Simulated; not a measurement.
ScIn$_{3}$ (Pm-3m): electronic heat capacity and spin susceptibility from the density of states

These are results of an electronic-structure code, DFT PBEsol, scalar-relativistic, plane waves, PAW, not measurements.

Settings: cutoff 420 eV, Γ-centred mesh 10×10×10 on the computed 4-atom cell, Gaussian smearing of 0.10 eV; no spin polarisation.

Relaxed cell: Pm-3m, a = 4.452 Å, b = 4.452 Å, c = 4.452 Å, α = 90.00°, β = 90.00°, γ = 90.00°, 4 atoms in the primitive cell. Whether it is the stable form of this composition wasn't checked.

The density of states at the Fermi level is 2.369 states/eV in the cell of 4 atoms (1 formula unit; both spins, tetrahedra on a 15×15×15 mesh). Averaged over bins of 0.1 eV the density runs from 1.3 to 2.4 states/eV within 0.2 eV of the Fermi level, so the figure hangs on the exact place of that level.

Q: What Sommerfeld coefficient and Pauli susceptibility does this give?

A: Per formula unit N(E_F) = 2.369 states/eV. γ = (π²/3) k_B² N(E_F) N_A = 2.357 mJ/(mol K²) per state/eV, so γ = 5.6 mJ/(mol K²), a mole of formula units. χ_P = μ_B² N(E_F) N_A = 3.23×10⁻⁵ emu/mol per state/eV gives 7.7×10⁻⁵ emu/mol. This is the bare band result: a measured γ of the same phase is as a rule larger by a factor 1 + λ from phonons and spin fluctuations, the spin part of χ is larger by the Stoner factor, and a measured χ also holds orbital and core terms. N(E_F) at one energy is sensitive to the mesh where the density of states has sharp peaks.

Run time: a run of the PBEsol single point behind this (4 atoms in its input) took 43 s on one thread of Arm Neoverse V1, with a peak memory of 0.48 GiB. Command: `dft run input.yaml --threads 1 --pin off --max-ram 2560MiB --backend cpu --events-out ev --progress --plain --runs-dir out`. The host was shared with other jobs. The program was a development build.
